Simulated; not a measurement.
The calculation used an electronic-structure code, DFT PBE, scalar-relativistic, plane waves, PAW. Cutoff 420 eV, Γ-centred meshes of about 0.25 Å⁻¹ or finer for metals and 0.3 Å⁻¹ for insulators (2π included), Gaussian smearing. No spin polarisation.

Temperature and zero-point effects are left out.

Two forms of SbI₃ were relaxed alike.

A.

```cif
data_structure
_symmetry_space_group_name_H-M 'P6_3cm'
_symmetry_Int_Tables_number 185
_cell_length_a 8.0660
_cell_length_b 8.0660
_cell_length_c 7.6218
_cell_angle_alpha 90.000
_cell_angle_beta 90.000
_cell_angle_gamma 120.000
_cell_volume 429.44
loop_
_atom_site_label
_atom_site_type_symbol
_atom_site_symmetry_multiplicity
_atom_site_Wyckoff_symbol
_atom_site_fract_x
_atom_site_fract_y
_atom_site_fract_z
_atom_site_occupancy
Sb1 Sb 2 a 0.00000 0.00000 0.53487 1
I1 I 6 c 0.70249 0.70249 0.77942 1
```

B.

```cif
data_structure
_symmetry_space_group_name_H-M 'Pm-3m'
_symmetry_Int_Tables_number 221
_cell_length_a 6.0418
_cell_length_b 6.0418
_cell_length_c 6.0418
_cell_angle_alpha 90.000
_cell_angle_beta 90.000
_cell_angle_gamma 90.000
_cell_volume 220.54
loop_
_atom_site_label
_atom_site_type_symbol
_atom_site_symmetry_multiplicity
_atom_site_Wyckoff_symbol
_atom_site_fract_x
_atom_site_fract_y
_atom_site_fract_z
_atom_site_occupancy
Sb1 Sb 1 a 0.00000 0.00000 0.00000 1
I1 I 3 d 0.50000 0.00000 0.00000 1
```

Problem. Which form is favoured at zero pressure, and by what margin per atom?

Solution. A is lower, by 149 meV/atom. A has space group P6_3cm (No. 185), 53.7 Å³/atom and a gap of 2.47 eV on its mesh; B has the ReO3 type, space group Pm-3m (No. 221), 55.1 Å³/atom and no gap. In A, Sb is surrounded by 6 I at 3.04–3.09 Å and 2 Sb at 3.81 Å; around I lie 2 Sb at 3.04–3.09 Å. In B, Sb has 6 I at 3.02 Å; around I lie 2 Sb at 3.02 Å. Both come from trial cells of a structure search. A cell as deposited in COD, relaxed alike to R-3, lies 20 meV/atom below the lower of the two.

Weakly bound directions are ill-defined at this level, which has no dispersion term (P6_3cm), and this can change margins and order among such cells. These runs have no spin–orbit coupling, which can matter for I and Sb. Kohn–Sham gaps at this level usually fall short of measured ones. The missing spin–orbit coupling can work the other way here. The zero gap of Pm-3m may come from the functional, which often closes small gaps. With atoms moved at random, A came back. B had no clear such test and can be a saddle point.

Cost: 3 of the runs behind this (PBE cell relaxation; inputs of 4 to 8 atoms) needed 49 s to 3.2 min of wall time each, on one thread of Arm Neoverse V1. Launch command: `dft run input.yaml --threads 1 --pin off --max-ram 2560MiB --backend cpu --events-out ev --progress --plain --runs-dir out`. The hosts were shared, so the times are rough. The program was a development build.
